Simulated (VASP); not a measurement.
TiSb2:

```
CELL_PARAMETERS angstrom
-3.33000 3.33000 2.90900
3.33000 -3.33000 2.90900
3.33000 3.33000 -2.90900
ATOMIC_POSITIONS crystal
Ti 0.25000 0.25000 0.00000
Ti 0.75000 0.75000 0.00000
Sb 0.65156 0.15156 0.80312
Sb 0.15156 0.34844 0.50000
Sb 0.34844 0.84844 0.19688
Sb 0.84844 0.65156 0.50000
```

| Property | Result |
| --- | --- |
| Program | VASP 6.6.1 |
| Task | relaxation of cell and atoms |
| Functional | PBEsol |
| Potentials or basis | VASP PAW PBE potentials, release 64 (Ti_sv, Sb) |
| Cutoff | 600 eV |
| k mesh | 8 × 8 × 8 |
| Occupations | methfessel-paxton, width 0.1 eV |
| Spin | no spin polarisation |

At the start: pressure -2.1 GPa; volume 21.51 Å³/atom.

**Question.** Where does the relaxation end?

**Answer.** Over 5 steps the energy falls by 5.2 meV/atom and the volume is 20.98 Å³/atom (-2.4 %); space group I4/mcm (No. 140, to 0.05 Å).

The path:
| step | energy change (eV) | largest force (eV/Å) | pressure (GPa) | volume (Å³) |
| --- | --- | --- | --- | --- |
| 1 | 0.0000 | 0.1854 | -2.13 | 129.03 |
| 2 | -0.0161 | 0.1024 | 1.89 | 123.75 |
| 3 | -0.0261 | 0.1358 | 0.28 | 125.73 |
| 4 | -0.0310 | 0.0282 | 0.07 | 125.85 |
| 5 | -0.0313 | 0.0037 | 0.02 | 125.89 |

Final structure:
```
Ti Sb
1.0
    -3.31867    3.31867    2.85767
     3.31867   -3.31867    2.85767
     3.31867    3.31867   -2.85767
Ti Sb
2 4
Direct
  0.25000 0.25000 0.00000
  0.75000 0.75000 0.00000
  0.65312 0.15312 0.80623
  0.15312 0.34688 0.50000
  0.34688 0.84688 0.19377
  0.84688 0.65312 0.50000
```

Caveat: the PAW data sets were made with another functional, which shifts forces and pressure a little.

Timing: the PBEsol cell relaxation behind this (6 atoms in its input) took 4.7 min on 4 MPI ranks of Intel Xeon Platinum 8488C (Sapphire Rapids). The command was `mpirun -np 4 vasp_std > vasp.out`. The host was shared with other jobs.
